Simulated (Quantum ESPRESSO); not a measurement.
Crystal: BePd.

```
Pd Be
1.0
     2.81300    0.00000    0.00000
     0.00000    2.81300    0.00000
     0.00000    0.00000    2.81300
Pd Be
1 1
Direct
  0.50000 0.50000 0.50000
  0.00000 0.00000 0.00000
```

* Program: Quantum ESPRESSO 7.5
* Task: single point
* Functional: PBE
* Potentials or basis: SSSP 1.3 efficiency PBE
* Cutoff: 816 eV
* Density cutoff: 5987 eV
* k mesh: 9 × 9 × 9
* Occupations: fermi-dirac, width 0.05 eV
* Spin: no spin polarisation

On this cell: pressure 3.0 GPa; largest force zero by symmetry; band gap on the k mesh none (metal or under the smearing width).

The same run follows on a disturbed copy (atoms moved at random, drawn with an rms of 0.05 Å):

```
Pd Be
1.0
     2.81300    0.00000    0.00000
     0.00000    2.81300    0.00000
     0.00000    0.00000    2.81300
Pd Be
1 1
Direct
  0.50001 0.50375 0.51083
  0.01963 0.01033 0.00156
```

Q: What does the disturbed cell give?

A: The energy (extrapolated to zero smearing) moves by +4.4 meV/atom; pressure 3.2 GPa; largest force 0.277 eV/Å; band gap on the k mesh none (metal or under the smearing width).

Forces on the atoms (eV/Å):
```
Pd   0.239  0.081 -0.114
Be  -0.239 -0.081  0.114
```

Stress tensor (GPa, compression positive):
```
 3.05  0.12 -0.16
 0.12  3.29 -0.06
-0.16 -0.06  3.26
```

Run times: of two timed runs behind this (PBE single point; inputs of 2 atoms), the shorter took 13 s of wall time and the longer 1.7 min, on one thread of Arm Neoverse V1. Launch command of the longer: `OMP_NUM_THREADS=1 pw.x -in pw.in > pw.out`. The hosts were shared with other jobs, which can slow a run.
